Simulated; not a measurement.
Runs of the program on AlCu. It takes space group Pm-3m (No. 221, cubic). Conventional cell: a = 2.998 Å, b = 2.998 Å, c = 2.998 Å, α = 90.00°, β = 90.00°, γ = 90.00°. Cu (site symmetry m-3m) is surrounded by 8 Al at 2.60 Å. Around Al (site symmetry m-3m) lie 8 Cu at 2.60 Å. The cell comes from a database or a generator and needn't be the stable form of this composition.

```csv
task,level,cell,cutoff (eV),points for each segment of the path,gap on the mesh (eV),pressure (GPa),relaxed volume (Å³/atom)
single point,r2SCANh,as given,500,-,none,-1.0,-
relaxation of cell and atoms,HSE06,relaxed,420,-,none,0.0,13.84
single point,B3LYP,as given,420,-,none,7.1,-
relaxation of cell and atoms,HSEsol,relaxed,420,-,none,0.0,13.41
band structure,HSE06,as given,420,4,none,2.6,-
relaxation of cell and atoms,HSE03,relaxed,420,-,none,0.0,(c)
single point,r2SCAN0,as given,500,-,none,0.0,-
band structure,HSEsol,as given,420,4,none,-0.4,-
relaxation of cell and atoms,B3LYP,relaxed,420,-,none,0.0,14.45
band structure,HSE03,as given,420,4,none,(a),-
single point,r2SCAN50,as given,500,-,none,(b),-
```

Alike in all rows: potentials or basis built-in PAW; no spin polarisation; k mesh 5 × 5 × 5; smearing fermi-dirac 0.05 eV; the mesh is coarse, so values aren't converged.

Q: Fill in the values left out.

A: (a) 2.7; (b) 1.8; (c) 13.85.

Caveats: all runs use coarse meshes; the PAW data sets come from PBE, with cores solved anew for the run's functional, which leaves a small shift of forces and pressure; the thresholds are loose for stress (some runs); the plane-wave basis is chosen anew once the cell has moved, so the energies of steps on either side of that aren't comparable (some runs).

A gap of «none» marks a metal or a gap under the smearing width.

Time and hardware: 11 timed runs behind this (inputs of 2 atoms) needed 9.3 to 37 s of wall time each (median 19 s), on one NVIDIA H100 GPU, with 2 threads of AMD EPYC 7R13 (Zen 3). Of these: B3LYP single point, 9.3 s; r2SCAN0 single point, 11 s; HSE06 band structure, 16 s; r2SCANh single point, 21 s; HSE06 cell relaxation, 22 s; B3LYP cell relaxation, 37 s. Each time covers all that its run computed. The hosts were shared with other jobs. The program was a development build.
